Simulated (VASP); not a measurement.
Runs of VASP 6.6.1 on GaS. The cell holds a slab with vacuum, 8 atoms: a = 3.585 Å, b = 3.585 Å, c = 30.400 Å, α = 90.00°, β = 90.00°, γ = 120.00°. 

| task | level | potentials or basis | spin | cell | cutoff (eV) | dipole correction | by perturbation theory | gap on the mesh (eV) | largest force (eV/Å) |
| --- | --- | --- | --- | --- | --- | --- | --- | --- | --- |
| relaxation of cell and atoms | PBE+D3(BJ) | VASP PAW PBE potentials, release 64 (S, Ga_d) | off | relaxed | 600 | - | - | 2.11 | 0.01 |
| band structure | PBE+D3(BJ) | VASP PAW PBE potentials, release 64 (S, Ga_d) | SOC, no magnetisation | P-3m1, 42.36 Å³/atom | 520 | yes | - | - | 0.01 |
| band structure | PBE+D3(BJ) | VASP PAW PBE potentials, release 64 (S, Ga_d) | off | P-3m1, 42.36 Å³/atom | 520 | yes | - | 2.11 | 0.01 |
| band structure | LDA | VASP PAW LDA potentials, release 64 (S, Ga_d) | off | P-3m1, 42.36 Å³/atom | 520 | yes | - | (a) | 0.37 |

Alike in all rows: k mesh 12 × 12 × 1; smearing gaussian 0.03 eV.

Estimate the missing entries.

(a) 1.98.

A k mesh can miss the band edges, and rows without SOC leave out spin-orbit coupling on Ga.

Time and hardware: 4 timed runs behind this (inputs of 8 atoms) took 3.2 to 19 min of wall time each, on 4 MPI ranks of Intel Xeon 6975P-C (Granite Rapids). Of these: LDA band structure, 3.2 min; PBE+D3(BJ) band structure with spin-orbit coupling, 19 min. The times give a sense of scale, and aren't a controlled comparison. The hosts were shared with other jobs.
